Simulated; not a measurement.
Set up this calculation, as the native input.

- Task: relaxation of cell and atoms
- Functional: PBEsol
- Dispersion: D3(BJ)
- Potentials or basis: built-in PAW
- Cutoff: 420 eV (not typed: the program's choice for these potentials)
- k mesh: 8 × 8 × 8
- Occupations: fermi-dirac, width 0.05 eV
- Spin: collinear spin, ferromagnetic start
- Starting moments: [7.0, 0.6] μB

Crystal: GdRh.

```
Gd Rh
1.0
     3.43500    0.00000    0.00000
     0.00000    3.43500    0.00000
     0.00000    0.00000    3.43500
Gd Rh
1 1
Direct
  0.00000 0.00000 0.00000
  0.50000 0.50000 0.50000
```

The input as run:

input.yaml

```yaml
crystal:
  lattice:
    - [3.435, 0.0, 0.0]
    - [0.0, 3.435, 0.0]
    - [0.0, 0.0, 3.435]
  atoms:
    - { symbol: Gd, position: [0.0, 0.0, 0.0], spin: 7.0 }
    - { symbol: Rh, position: [0.5, 0.5, 0.5], spin: 0.6 }
hamiltonian:
  xc: pbesol
  pseudopotentials: { kind: paw }
  dispersion: d3bj
magnetization:
  spin_polarized: true
kpoints:
  mp_grid: { grid: [8, 8, 8] }
scf:
  occupations: { method: fermi_dirac, width: 0.05 }
output:
  forces: true
  stress: true
  eigenvalues: true
relax:
  f_tol: 0.01
  max_steps: 40
  cell: { stress_tol: 0.05 }
```

Potentials or basis: built-in PAW.

The run is started by

```console
$ dft run input.yaml --threads 2 --pin off --max-ram 5632MiB --backend cpu --events-out ev --progress --plain --runs-dir out
```

It gave:

```yaml
Relaxed_volume: 18.91 Å³/atom
Relaxed_cell: a = 3.357 Å, b = 3.357 Å, c = 3.357 Å, α = 90.00°, β = 90.00°, γ = 90.00°
Space_group_after_relaxing_to_0.05_Å: Pm-3m (No. 221)
Energy_gained_by_relaxing: 34.7 meV/atom
Ionic_steps: 4
Pressure_after_relaxing: 0.0 GPa
Band_gap_on_the_k_mesh: none (metal or under the smearing width)
Net_moment: 7.02 μB per cell
Absolute_moment: 7.20 μB per cell
Site_moments: Gd +6.94; Rh -0.08 μB
```

Caveat: the plane-wave basis is chosen anew once the cell has moved, so the energies of steps on either side of that aren't comparable; spin-orbit coupling is left out, which moves the levels of the heavy elements; without U or exact exchange the f levels are misplaced, which can shift volumes; pairwise dispersion overbinds metals, which lowers pressure and volume; the PAW data sets come from PBE, with cores solved anew for the run's functional, which leaves a small shift of forces and pressure.

Wall time 5 s on 2 threads of AMD EPYC 9R45 96-Core Processor (Zen 5) (shared host), peak memory 0.41 GiB.
